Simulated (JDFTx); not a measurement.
Runs of JDFTx 1.7.0 (patched build) on TlI. The structure is cubic, space group Pm-3m (No. 221). The conventional cell has a = 4.198 Å, b = 4.198 Å, c = 4.198 Å, α = 90.00°, β = 90.00°, γ = 90.00°. Tl (site symmetry m-3m) is surrounded by 8 I at 3.64 Å. I (site symmetry m-3m) is surrounded by 8 Tl at 3.64 Å. 

| task | level | potentials or basis | cell | k mesh | SCF threshold on the energy | further solve for the empty bands | mesh quality | gap on the mesh (eV) | pressure (GPa) |
| --- | --- | --- | --- | --- | --- | --- | --- | --- | --- |
| single point | PBE0 | PseudoDojo-SR-PBE-0.4.1-standard (Tl) + PseudoDojo-SR-PBE-0.5-standard (I) with smoothed tails | as given | 2 × 2 × 2 | 1e-07 Ha | yes | coarse | 2.69 | 4.3 |
| single point | HSE06 | PseudoDojo-SR-PBE-0.4.1-standard (Tl) + PseudoDojo-SR-PBE-0.5-standard (I) with smoothed tails | as given | 2 × 2 × 2 | 1e-07 Ha | yes | coarse | 2.01 | (a) |
| single point | PBEsol | PseudoDojo-SR-PBEsol-0.4.1-standard with smoothed tails | atoms moved at random, drawn with an rms of 0.05 Å | 6 × 6 × 6 | 1e-09 Ha | yes | not flagged | 1.52 | -0.9 |
| single point | PBEsol | PseudoDojo-SR-PBEsol-0.4.1-standard with smoothed tails | as given | 6 × 6 × 6 | 1e-09 Ha | yes | not flagged | 1.52 | -0.9 |

Alike in all rows: no spin polarisation; cutoff (eV) 952; smearing fermi-dirac 0.05 eV.

Estimate the missing entries.

(a) 4.4.

Caveats: some runs use coarse meshes; spin-orbit coupling is left out, which as a rule narrows the gap of such compounds by several tenths of an eV; the hybrid runs on potentials with a model core (some runs); the potentials were made for another functional, which shifts forces and pressure (some runs); the empty levels aren't tightly converged (some runs); this program's HSE differs a little from the usual definition (some runs).

A k mesh can miss the band edges, and the runs leave out spin-orbit coupling on I, Tl.

Wall time of the runs with 2 atoms in the input: PBEsol single point (2 runs), 67 s to 5.8 min each on one thread of AMD EPYC 7R43 (Zen 3); HSE06 single point, 7.2 min on one thread of Intel Xeon 6975P-C (Granite Rapids); PBE0 single point, 8.2 min on 2 threads of Intel Xeon 6975P-C (Granite Rapids). Launch command of the longest: `jdftx -c 2 -i TlI.in -o TlI.out`. The times give a sense of scale, and aren't a controlled comparison. The hosts were shared, so the times are rough.
